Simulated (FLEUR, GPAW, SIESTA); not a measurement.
# PBEsol equilibrium volume of 12 crystals in 3 set-ups

The same calculation (PBEsol, Γ-centred k mesh with a spacing near 0.25 Å⁻¹, Fermi-Dirac smearing of 0.05 eV, no spin-orbit coupling) was run on each cell with:

- A: GPAW, PAW data sets generated for this functional, cutoffs 600 to 800 eV
- B: SIESTA, PseudoDojo 0.4 standard (PBEsol files), converted to PSML, in atomic orbitals (DZP)
- C: FLEUR, all-electron

Volumes are energy minima over scaled cells at fixed shape and fractions. Among the elements in a form other than the usual one at room conditions: Ge, As, Bi. Not every cell is the stable form of its formula. Spin polarisation and spin-orbit coupling are off unless named.

| crystal | A (Å³/atom) | B (Å³/atom) | C (Å³/atom) |
| --- | --- | --- | --- |
| AlN (F-43m) | 10.564 | 10.572 | 10.479 |
| BaTiO3 (Amm2, 5 atoms) | 12.701 | 12.737 | 12.569 |
| RhPd (R-3m, 2 atoms) | 14.100 | 14.147 | 14.019 |
| Ge (Fmmm, 4 atoms) | 18.447 | 18.860 | 18.461 |
| PdTe (P6_3/mmc, 4 atoms) | 20.969 | 21.466 | 21.040 |
| As (Cmce, 4 atoms) | 22.423 | 23.179 | 22.341 |
| MoTe2 (P6_3/mmc, 6 atoms) | 24.541 | 25.389 | 24.696 |
| NbTe2 (P-3m1, 3 atoms) | 27.088 | 27.752 | 27.272 |
| Cl (Cmce, 4 atoms) | 28.292 | 28.240 | 28.163 |
| Bi (C2/m, 2 atoms) | 32.335 | 32.782 | 32.417 |
| CsPbCl3 (Pm-3m) | 35.329 | 35.890 | 35.435 |
| BiTeBr (P3m1, 3 atoms) | 35.474 | 36.203 | 35.560 |

Against the all-electron result, the mean absolute deviation is A 0.48, B 1.68 %. The largest single deviation is +3.75 %, for As in B. The figures use the values as printed. The all-electron reference has errors of its own basis, so a deviation may be partly its. Meshes of this size aren't converged for metals, which the comparison doesn't need. The functional is the same throughout, so these differences measure potentials, basis sets and numerical settings.

Wall time of the runs with 2 to 6 atoms in the input, where recorded: PBEsol equation of state in GPAW (12 runs), 56 s to 11 min each on 1 to 4 threads or MPI ranks. They ran on various AMD EPYC, Arm Neoverse and Intel Xeon processors. The times give a sense of scale. The hosts were shared, so the times are rough.
